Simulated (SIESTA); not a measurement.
PbO (Litharge) under changes of volume

One of the cells (19.940 Å³/atom); the others are scaled copies at fixed shape and fractional positions:

```
Pb O
1.0
     3.99000    0.00000    0.00000
     0.00000    3.99000    0.00000
     0.00000    0.00000    5.01000
Pb O
2 2
Direct
  0.50000 0.00000 0.76000
  0.00000 0.50000 0.24000
  0.50000 0.50000 0.00000
  0.00000 0.00000 0.00000
```

* Program: SIESTA 5.4.2
* Functional: PBE
* Potentials or basis: SG15 1.2 (PBE files) or PseudoDojo by element
* Basis: DZP (energy shift 0.002 Ry)
* Grid cutoff: 800 Ry
* Energy shift: 0.002 Ry
* k mesh: 7 × 7 × 6
* Occupations: fermi-dirac, width 0.05 eV
* Spin: no spin polarisation

| volume (Å³/atom) | energy over the lowest point (meV/atom) | pressure (GPa) | gap on the mesh (eV) | largest force (eV/Å) |
| --- | --- | --- | --- | --- |
| 18.744 | 83.76 | 12.4 | 1.35 | 1.437 |
| 19.142 | 56.46 | 9.7 | 1.38 | 1.064 |
| 19.541 | ? | ? | ? | ? |
| 19.940 | 19.28 | 5.3 | 1.45 | 0.460 |
| 20.339 | 8.39 | 3.4 | 1.47 | 0.157 |
| 20.738 | 2.19 | 1.6 | 1.50 | 0.109 |
| 21.136 | 0.00 | 0.2 | 1.52 | 0.348 |

What does the run at 19.541 Å³/atom give?

Energy over the lowest point 35.15 meV/atom; pressure 7.4 GPa; gap on the mesh 1.42 eV; largest force 0.752 eV/Å.

Worked out: A Birch-Murnaghan fit of order 3 (a polynomial in V^(-2/3)) to the other rows has its minimum at 21.16 Å³/atom, just outside them, with B0 = V·E''(V) = 80 GPa and B' = 3.9 at fixed shape and positions, which overstates the stiffness. It gives 35.11 meV/atom at 19.541 Å³/atom, against the run's 35.15, and -dE/dV = 7.4 GPa, against 7.4. A parabola through the other rows of the gap, of slope 1.53 eV per unit of ln V there, gives 1.42 eV, against the run's 1.42.

Energies are extrapolated to zero smearing.

Caveats: semicore shells carry a single zeta, which can move pressures by several GPa and volumes by a few percent; spin-orbit coupling is left out, which as a rule narrows the gap of such compounds by several tenths of an eV; an odd mesh through Γ misses points on the zone boundary, where band edges often lie; the basis of atomic orbitals isn't converged, which shifts pressures, moduli and gaps; forces of over 1 eV/Å show positions far from the minimum, so gaps and moduli don't describe the material at rest (some runs).

Run times: 7 timed runs behind this (PBE single point; inputs of 4 atoms) took 64 to 77 s of wall time each (median 70 s), on one thread of AMD EPYC 9R45 (Zen 5). Launch command of the longest: `siesta PbO.fdf > PbO.out 2>&1`. The hosts were shared with other jobs.
